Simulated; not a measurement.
## YTlS2, one cell by several methods

```
Y Tl S
1.0
     2.00991    1.16042    7.48822
    -2.00991    1.16042    7.48822
     0.00000   -2.32085    7.48822
Y Tl S
1 1 2
Direct
  0.00000 0.00000 0.00000
  0.50000 0.50000 0.50000
  0.73287 0.73287 0.73287
  0.26713 0.26713 0.26713
```

Atom numbers follow the list: Y1, Tl2, S3, S4.

Conventional cell: a = 4.020 Å, b = 4.020 Å, c = 22.465 Å, α = 90.00°, β = 90.00°, γ = 120.00°. Y (atom 1) has 6 S at 2.76 Å as nearest neighbours. Tl (atom 2) is surrounded by 6 S at 3.24 Å. S (atom 3) is surrounded by 3 Y at 2.76 Å.

Structure from Materials Project entry mp-1066131 (possibly hypothetical), not relaxed further.

Spin–orbit coupling is left out, though it moves levels of the heavy atoms by tenths of an eV or more.

Methods: DFT, r2SCAN, PAW with the program's default frozen-core files, scalar-relativistic; DFT, r2SCAN, all-electron PAW with datasets made for the crystal, scalar-relativistic; DFT, r2SCAN, all-electron LAPW, scalar-relativistic.

For PAW: a Γ-centred 7×7×7 k mesh, Fermi–Dirac smearing of 0.01 eV, cutoff 500 eV, no spin polarisation; the PAW files were made with PBE, and the program remakes their frozen cores for this functional. The crystal-made all-electron datasets (AE datasets) take a cutoff of 240 eV at this cell. LAPW targets a basis error of 1 meV/atom. The runs share mesh, smearing and spin set-up. Plane-wave (PAW) pressures include the program's estimate of the Pulay term.

Stress and pressure are positive in compression.

No spin–orbit coupling: at heavy atoms the gradients can be off by tens of per cent for that reason.

Levels count from the top of the valence band.

```csv
quantity,PAW,AE datasets,LAPW
pressure (GPa),0.06,0.06,0.06
stress xx (GPa),0.03,0.03,0.02
stress zz (GPa),0.12,0.12,0.12
band gap (eV),1.788,1.790,1.790
highest filled level at Γ (eV),-1.167,-1.167,-1.167
lowest empty level at Γ (eV),2.948,2.949,2.949
highest filled level at H0 (eV),-1.853,-1.853,-1.853
lowest empty level at H0 (eV),2.301,2.303,2.303
highest filled level at H2 (eV),-1.853,-1.853,-1.853
lowest empty level at H2 (eV),2.301,2.303,2.303
field gradient Vzz at Y1 (10²¹ V/m²),1.94,1.91,–
field gradient Vzz at Tl2 (10²¹ V/m²),-7.53,-7.50,–
field gradient Vzz at S3 (10²¹ V/m²),1.01,1.03,–
```

PAW's pressure differs from the LAPW value by about 0.01 GPa or less. Datasets made for the crystal and LAPW share parts of one code, so their agreement isn't an independent check.

Timing: 3 timed runs behind this (inputs of 4 atoms) needed 62 to 76 s of wall time each, on one thread of Intel Xeon Platinum 8259CL (Skylake/Cascade Lake). Launch command: `dft run input.yaml --threads 1 --pin off --max-ram 4096MiB --backend cpu --events-out ev --progress --plain --runs-dir out`. The hosts were shared with other jobs. The program was a development build.
